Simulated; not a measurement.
**Sc₃CoC₄: converged, but where?**

The cell (8 atoms) is Sc₃CoC₄ as an experimental structure (space group Immm). Source: COD entry 2300713, which need not be the ambient phase.

These are results of DFT, PBE+U, PAW, plane waves, scalar-relativistic (development build ahead of 0.2.0), not measurements.

```yaml
crystal:
  lattice:
    - [-1.6915, 2.185, 5.991]
    - [1.6915, -2.185, 5.991]
    - [1.6915, 2.185, -5.991]
  atoms:
    - { symbol: Sc, position: [0.0, 0.5, 0.5] }
    - { symbol: Sc, position: [0.68806, 0.68806, 0.0] }
    - { symbol: Sc, position: [0.31194, 0.31194, 0.0] }
    - { symbol: Co, position: [0.5, 0.0, 0.5], spin: 3.0 }
    - { symbol: C, position: [0.04137, 0.87507, 0.1663] }
    - { symbol: C, position: [0.70877, 0.87507, 0.8337] }
    - { symbol: C, position: [0.95863, 0.12493, 0.8337] }
    - { symbol: C, position: [0.29123, 0.12493, 0.1663] }
magnetization:
  spin_polarized: true
hamiltonian:
  xc: pbe
  pseudopotentials: { kind: paw }
  hubbard: { sites: [{ species: Co, l: d, u_eff: 3.32 }] }
basis:
  ecutwfc: 420
kpoints:
  mp_grid: { grid: [4, 5, 6] }
scf:
  occupations: { method: fermi_dirac, width: 0.05 }
  lower_state_search: "off"
output:
  forces: true
  stress: true
```

Launched as:
```sh
dft run input.yaml --threads 2 --pin off --max-ram 5120MiB --backend cpu --events-out ev --progress --plain --runs-dir out
```

It took 21 s on 2 threads of AMD EPYC 7B13 (Zen 3), with other jobs on the host, peak memory 0.88 GiB.

The end of the output:

```
SCF converged after 18 iterations
Magnetization: 0.8963 μB (33.4482 up, 32.5518 down)
Absolute magnetization: 1.3601 μB (∫|ρ↑−ρ↓|, with the PAW one-centre terms)
Spin contamination: 0.1404 ħ² per cell (⟨S²⟩ above its minimum at these occupations)
Per-site moments (μB) at R_I (Å): [(-0.0057, 0.9787), (-0.0018, 0.9717), (-0.0018, 0.9717), (0.9357, 0.8620), (-0.0021, 0.5995), (-0.0018, 0.5995), (-0.0021, 0.5995), (-0.0018, 0.5995)]
Free energy (F): -12538.473104 eV
Harris-Foulkes:  -12538.473104 eV  (|F-HF|=3.27e-9)
Internal energy: -12538.454210 eV  (E = F + TS)
E sigma→0 (E₀):  -12538.463657 eV
Entropy (-TS):   -0.018894 eV (-2.362 meV/atom)
Fermi energy:    13.485350 eV
--- Forces (eV/Å), atoms counted from 1 ---
  atom   1  Sc     0.00000000     0.00000000     0.00000000
  atom   2  Sc    -0.00086007    -0.00040448     0.04612035
  atom   3  Sc     0.00086007     0.00040448    -0.04612035
  atom   4  Co     0.00000000     0.00000000     0.00000000
  atom   5  C      0.00364886    -0.38664906    -0.11008789
  atom   6  C     -0.00372628     0.38454944    -0.10742465
  atom   7  C     -0.00364886     0.38664906     0.11008789
  atom   8  C      0.00372628    -0.38454944     0.10742465
--- Stress (GPa, compression-positive) ---
        1.516214       0.021490      -0.005499
        0.021395       2.673191       0.015272
       -0.005349       0.015273       2.535784
  P = ⅓ Tr σ = 2.2417 GPa (22.417 kbar)
```

The mesh is too coarse to rank close states of a metal with certainty: differences of some tens of meV/atom may change, at times in sign. The mesh has less symmetry than the lattice, which lowers the symmetry of the run.

A static U favours moments and orbital order; the result depends on U and need not be the measured state. With one magnetic atom in the cell its copies can only be parallel; orders in a larger cell may lie lower.

Site moments are taken inside atomic spheres and don't add up to the total.

Eigenvalues of the Hubbard occupation matrices: Co4 up 0.66 0.90 0.92 0.92 0.95, down 0.33 0.44 0.83 0.87 0.92.

The run converged. Is this the lowest state of the cell, and if not, what lies lower and how is it reached?

No lower state turned up: it is the lowest of 2 states reached by 12 converged runs, and the next lies 3.6 meV/atom higher (non-magnetic, no gap on the k-mesh). That doesn't prove a ground state. States within about 5 meV/atom are too close for this mesh, smearing and search to settle their order. Only collinear orders within this cell were tried; the true ground state may need a larger cell.
